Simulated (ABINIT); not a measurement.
Crystal: BP.

```xyz
4
Lattice="3.1883 0.0000 0.0000 -1.5942 2.7612 0.0000 0.0000 0.0000 5.2901" Properties=species:S:1:pos:R:3 pbc="T T T"
P     0.0000    1.8408    1.9816
P     1.5942    0.9204    4.6267
B     0.0000    1.8408    0.0022
B     1.5942    0.9204    2.6472
```

Measurements of this composition are mostly on another form, of space group No. 216.

Base run:

```yaml
Program: ABINIT 10.8.3 (patched build)
Functional: PBEsol
Potentials_or_basis: JTH PAW PBE v2.0
Cutoff: 544 eV
k_mesh: 10 × 10 × 5
Occupations: fermi-dirac, width 0.05 eV
Spin: no spin polarisation
```

Its results: band gap on the k mesh 1.01 eV, indirect (least direct gap 2.69 eV); pressure -1.3 GPa.

**Question.** The run is repeated on the same cell with these changes: functional from PBEsol to r2SCAN; cutoff from 544 eV to 653 eV; fine-grid cutoff from 1088.46 eV to 1251.72 eV. What comes out?

**Answer.** Band gap on the k mesh 1.36 eV, indirect (least direct gap 2.92 eV); pressure 0.2 GPa.

Caveats: the PAW data sets were made with another functional, which shifts forces and pressure a little; the mesh misses the band edges, which the band path finds closer together.

Wall time of the runs with 4 atoms in the input: PBEsol band structure, 50 s; r2SCAN band structure, 3.3 min. They ran on one thread of Arm Neoverse V1. Launch command: `abinit run.abi > log 2>&1`. This isn't a like-for-like benchmark. The hosts were shared with other jobs.
